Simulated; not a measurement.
# SnO2: a single-point run

Aim: the field gradients at the nuclei of SnO2, from a sound single-point run.

Computed with an electronic-structure code (DFT, PBE, plane-wave PAW, default files, scalar-relativistic, frozen cores, unless a step's input says otherwise).

## (1) Starting point

The structure is orthorhombic, space group Pnma (No. 62). The conventional cell has a = 7.468 Å, b = 2.580 Å, c = 9.083 Å, α = 90.00°, β = 90.00°, γ = 90.00°. Sn (site symmetry m) is surrounded by 6 O at 1.67 to 1.72 Å. Around Sn (site symmetry m) lie 6 O at 1.66 to 1.72 Å. O (site symmetry m) is surrounded by 3 Sn at 1.67 to 1.72 Å. O (site symmetry m) is surrounded by 3 Sn at 1.66 to 1.69 Å. O (site symmetry m) has 3 Sn at 1.68 to 1.72 Å as nearest neighbours. Around O (site symmetry m) lie 3 Sn at 1.67 to 1.70 Å.

Structure file:

```
Sn O
1.0
     7.46774    0.00000    0.00000
     0.00000    2.57965    0.00000
     0.00000    0.00000    9.08284
Sn O
8 16
Direct
  0.41264 0.75000 0.60270
  0.08736 0.25000 0.10270
  0.91264 0.75000 0.89730
  0.58736 0.25000 0.39730
  0.55243 0.25000 0.88302
  0.44757 0.75000 0.11698
  0.05243 0.25000 0.61698
  0.94757 0.75000 0.38302
  0.92099 0.75000 0.57125
  0.07901 0.25000 0.42875
  0.42099 0.75000 0.92875
  0.57901 0.25000 0.07125
  0.03356 0.75000 0.21389
  0.96644 0.25000 0.78611
  0.53356 0.75000 0.28611
  0.46644 0.25000 0.71389
  0.61569 0.75000 0.51306
  0.38431 0.25000 0.48694
  0.11569 0.75000 0.98694
  0.88431 0.25000 0.01306
  0.80455 0.25000 0.35219
  0.19545 0.75000 0.64780
  0.69545 0.75000 0.85220
  0.30455 0.25000 0.14780
```

## (2) The calculation

Contents of input.yaml:

```yaml
crystal:
  lattice:
    - [7.4677408, 0.0, 0.0]
    - [0.0, 2.579652, 0.0]
    - [0.0, 0.0, 9.08284]
  atoms:
    - { symbol: Sn, position: [0.412637, 0.75, 0.602699] }
    - { symbol: Sn, position: [0.087363, 0.25, 0.102699] }
    - { symbol: Sn, position: [0.912637, 0.75, 0.897301] }
    - { symbol: Sn, position: [0.587363, 0.25, 0.397301] }
    - { symbol: Sn, position: [0.552428, 0.25, 0.88302] }
    - { symbol: Sn, position: [0.447572, 0.75, 0.11698] }
    - { symbol: Sn, position: [0.052428, 0.25, 0.61698] }
    - { symbol: Sn, position: [0.947572, 0.75, 0.38302] }
    - { symbol: O, position: [0.92099, 0.75, 0.571247] }
    - { symbol: O, position: [0.07901, 0.25, 0.428753] }
    - { symbol: O, position: [0.42099, 0.75, 0.928753] }
    - { symbol: O, position: [0.57901, 0.25, 0.071247] }
    - { symbol: O, position: [0.033557, 0.75, 0.213889] }
    - { symbol: O, position: [0.966443, 0.25, 0.786111] }
    - { symbol: O, position: [0.533557, 0.75, 0.286111] }
    - { symbol: O, position: [0.466443, 0.25, 0.713889] }
    - { symbol: O, position: [0.615689, 0.75, 0.513064] }
    - { symbol: O, position: [0.384311, 0.25, 0.486936] }
    - { symbol: O, position: [0.115689, 0.75, 0.986936] }
    - { symbol: O, position: [0.884311, 0.25, 0.013064] }
    - { symbol: O, position: [0.804554, 0.25, 0.352195] }
    - { symbol: O, position: [0.195446, 0.75, 0.647805] }
    - { symbol: O, position: [0.695446, 0.75, 0.852195] }
    - { symbol: O, position: [0.304554, 0.25, 0.147805] }
kpoints:
  mp_grid: { grid: [3, 6, 2] }
scf:
  occupations: { method: fermi_dirac, width: 0.02 }
  max_iter: 80
hamiltonian:
  xc: pbe
  pseudopotentials: { kind: paw, frozen_core: stored }
output:
  forces: true
  stress: true
  populations: true
  efg: { quadrupole_moments_barn: { Sn: -0.132, O: -0.02558 } }
```

Command:

```bash
> dft run input.yaml --threads 1 --pin off --max-ram 3072MiB --backend cpu --events-out ev --progress --plain --runs-dir out
```

Q: Will this input give a usable result? If not, why, and what should change?

This run ends as converged, with warnings (gradients without spin orbit). It gives a pressure of 461 GPa and a largest force of 21.1 eV/Å, which is large; a structure far from rest gives such values too, whatever the setting.

All distances are much too short, so cores begin to overlap. The shortest distance in the input is 1.66 Å, between atoms 6 (Sn) and 15 (O).

What to do: use the intended lattice or bond lengths.

Of two timed runs behind this (inputs of 24 atoms), the shorter took 29 s of wall time and the longer 41 s, on one thread of Intel Xeon Platinum 8488C (Sapphire Rapids). The hosts were shared, and the program was a development build.
